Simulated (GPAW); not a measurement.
Cu3Pt:

```
Pt Cu
1.0
     3.71000    0.00000    0.00000
     0.00000    3.71000    0.00000
     0.00000    0.00000    3.71000
Pt Cu
1 3
Direct
  0.00000 0.00000 0.00000
  0.50000 0.50000 0.00000
  0.50000 0.00000 0.50000
  0.00000 0.50000 0.50000
```

* Program: GPAW 26.7.0
* Task: single point
* Functional: PBE
* Potentials or basis: GPAW PAW data sets (gpaw-data 1.2.1)
* Cutoff: 600 eV
* Basis: pw
* k mesh: 7 × 7 × 7
* Occupations: fermi-dirac, width 0.05 eV
* Spin: no spin polarisation

On this cell: pressure 3.8 GPa; largest force zero by symmetry; band gap on the k mesh none (metal or under the smearing width).

The same run follows on a disturbed copy (atoms moved at random, drawn with an rms of 0.05 Å):

```
Pt Cu
1.0
     3.71000    0.00000    0.00000
     0.00000    3.71000    0.00000
     0.00000    0.00000    3.71000
Pt Cu
1 3
Direct
  0.00871 0.99377 0.99237
  0.50309 0.50431 0.00551
  0.48735 0.00597 0.50376
  0.01087 0.50493 0.52404
```

Q: What does the disturbed cell give?

A: The energy (extrapolated to zero smearing) moves by +22.4 meV/atom; pressure 4.9 GPa; largest force 1.200 eV/Å; band gap on the k mesh none (metal or under the smearing width).

Forces on the atoms (eV/Å):
```
Pt  -0.587  0.475  0.933
Cu   0.225 -0.210  0.178
Cu   0.668 -0.014 -0.271
Cu  -0.305 -0.251 -0.840
```

Stress tensor (GPa, compression positive):
```
 4.59 -0.07 -0.34
-0.07  5.20  0.53
-0.34  0.53  4.99
```

Caveats: with these Cu and Au data sets, volumes or pressures lay over 1.5 % or 2 GPa off other programs in two to four cells of ten.

Timing: of two timed runs behind this (PBE single point; inputs of 4 atoms), the shorter took 60 s of wall time and the longer 8.8 min, on one thread of Intel Xeon at 2.7 GHz. The hosts were shared, so the times are rough.
